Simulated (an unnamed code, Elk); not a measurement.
**B2W: Kohn–Sham core eigenvalues**

```
B W
1.0
     3.02000    0.00000    0.00000
    -1.51000    2.61540    0.00000
     0.00000    0.00000    3.05000
B W
2 1
Direct
  0.33333 0.66667 0.50000
  0.66667 0.33333 0.50000
  0.00000 0.00000 0.00000
```

Atoms are numbered in the order listed.

Conventional cell: a = 3.020 Å, b = 3.020 Å, c = 3.050 Å, α = 90.00°, β = 90.00°, γ = 120.00°. B (atom 1) is surrounded by 3 B at 1.74 Å. W (atom 3) has 12 B at 2.32 Å as nearest neighbours.

The cell comes from COD entry 1510851, which wasn't checked; take it as a given geometry.

Computed with Elk 11.2.3 with local patches, DFT, PBE, all-electron APW+lo, Dirac cores, scalar-relativistic bands.

Settings: a Γ-centred 13×13×11 k mesh, Fermi–Dirac smearing of 0.0544 eV, R·Kmax = 8 on the mean sphere radius, lmax = 10, no spin polarisation; the unnamed code's LAPW agrees with Elk's plain run of this crystal in finding no gap (where the two part, Elk's levels and gaps are left out).

Levels are Kohn–Sham eigenvalues in eV below the Fermi level. Cores are solved by the Dirac equation on point nuclei, without Breit or QED terms; the bands are scalar-relativistic. These are initial-state values: measured binding energies are usually larger (except deep s levels of the heaviest atoms), while splittings and shifts carry over better.

W3 (sphere radius 2.33 bohr, 71.70 e inside): 1s 69397.2, 2s 11966.6, 2p1/2 11441.9, 2p3/2 10089.0, 3s 2753.0, 3p1/2 2519.6, 3p3/2 2227.1, 3d3/2 1834.73, 3d5/2 1771.11, 4s 564.91, 4p1/2 468.16, 4p3/2 400.36, 4d3/2 241.62, 4d5/2 229.12

(1) List the core levels of B1.

(2) What are the spin–orbit splittings of the core shells of W3?

## Answers

(1) 1s 174.69.

(2) 2p 1352.9 eV, 3p 292.5 eV, 3d 63.6 eV, 4p 67.8 eV, 4d 12.5 eV.

Wall times with 3 atoms in the input: unnamed code, 37 s on one thread of Intel Xeon 6975P-C (Granite Rapids). Time covers all that its run computed. Some hosts were shared, and the unnamed code was a development build.
